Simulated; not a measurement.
## Mechanical response of BaO (Fm-3m)

```yaml
crystal:
  lattice:
    - [0.00000, 2.77211, 2.77211]
    - [2.77211, 0.00000, 2.77211]
    - [2.77211, 2.77211, 0.00000]
  atoms:
    - { symbol: Ba, position: [0.00000, 0.00000, 0.00000] }
    - { symbol: O, position: [0.50000, 0.50000, 0.50000] }
```

Unless marked otherwise, the numbers come from r²SCAN, all-electron LAPW, scalar-relativistic. k mesh 8×8×8, strains of ±0.008, fixed occupations, basis error target 1 meV/atom. The cell was relaxed by PAW under this functional.

The cell is cubic and carries a residual pressure of 0.00 GPa at this level. Each strain component that symmetry leaves independent is applied at ±0.008, the ions relax wherever a strain frees them, and the stress (tension positive, GPa) is read. Shears are engineering strains, γ = 2ε.

```csv
strain,size,σxx,σyy,σzz,σyz,σxz,σxy
xx,-0.008,-1.1073,-0.3954,-0.3954,0.0000,0.0000,0.0000
xx,+0.008,0.9950,0.3719,0.3719,0.0000,0.0000,0.0000
yz,-0.008,-0.0006,-0.0034,-0.0034,-0.2767,0.0000,0.0000
yz,+0.008,-0.0006,-0.0034,-0.0034,0.2767,0.0000,0.0000
```

A central difference gives one constant, for example C11 ≈ (0.9950 − (-1.1073))/(0.016) = 131.4 GPa; the program then imposes the crystal's symmetry on the whole matrix.

What are the independent elastic constants?

C11 = 131.4, C12 = 48.0, C44 = 34.6 GPa.

Do they meet the Born conditions?

C11 − C12 = 83.4, C11 + 2C12 = 227.3 and C44 = 34.6 GPa must all be positive, so the crystal is elastically stable; that says nothing yet of its phonons.

What moduli does a random aggregate of grains have?

B = (C11 + 2C12)/3 = 75.8 GPa. G_V = (C11 − C12 + 3C44)/5 = 37.4 and G_R = 5(C11 − C12)C44/(4C44 + 3(C11 − C12)) = 37.1, so G_H = 37.3 GPa. Then E = 9BG/(3B + G) = 96.1 GPa, ν = (3B − 2G)/(6B + 2G) = 0.289 and B/G = 2.03, on the ductile side of Pugh's 1.75 (a rule of thumb, made for metals; it doesn't predict ductility here).

With the density of 5.976 g/cm³, how fast does sound travel, and what Debye temperature follows?

```tsv
direction	slow (m/s)	middle (m/s)	fast (m/s)
[100]	2406	2406	4689
[110]	2406	2642	4560
[111]	2566	2566	4516
```

The mean of v⁻³ over directions and branches gives v_m = 2784 m/s and θ_D = (ħ/k_B) v_m (6π²n)^(1/3) = 299 K, n being atoms per volume. Young's modulus spans 90 to 106 GPa over directions, and the universal anisotropy index is 0.04.

How far do the constants move if PAW replaces LAPW in the same cell?

```
constant  LAPW (GPa)  PAW (GPa)  difference
     C11       131.4      131.5         0.1
     C12        48.0       48.0         0.0
     C44        34.6       34.6         0.0
```

How far do the constants move if all-electron PAW (datasets made for the crystal) replaces LAPW in the same cell?

| constant | LAPW (GPa) | all-electron PAW (datasets made for the crystal) (GPa) | difference |
| --- | --- | --- | --- |
| C11 | 131.4 | 131.3 | -0.1 |
| C12 | 48.0 | 48.0 | 0.0 |
| C44 | 34.6 | 34.5 | -0.1 |

What happens at 30 GPa (cell relaxed there)?

The volume falls to 0.7916 of its value, and C11 = 372.8, C12 = 106.7, C44 = 12.3 GPa (slopes of the stress), in this structure whether or not another phase takes over.

Keep in mind: the frozen-core PAW files of the compared runs were fitted under PBE, their cores solved anew for this functional.

Cost: 4 timed runs behind this (r2SCAN elastic-constant; inputs of 2 atoms) took 29 to 98 s of wall time each, on one thread of Arm Neoverse V1. Launch command: `dft run input.yaml --threads 1 --pin off --max-ram 2560MiB --backend cpu --events-out ev --progress --plain --runs-dir out`. The hosts were shared, and the program was a development build.
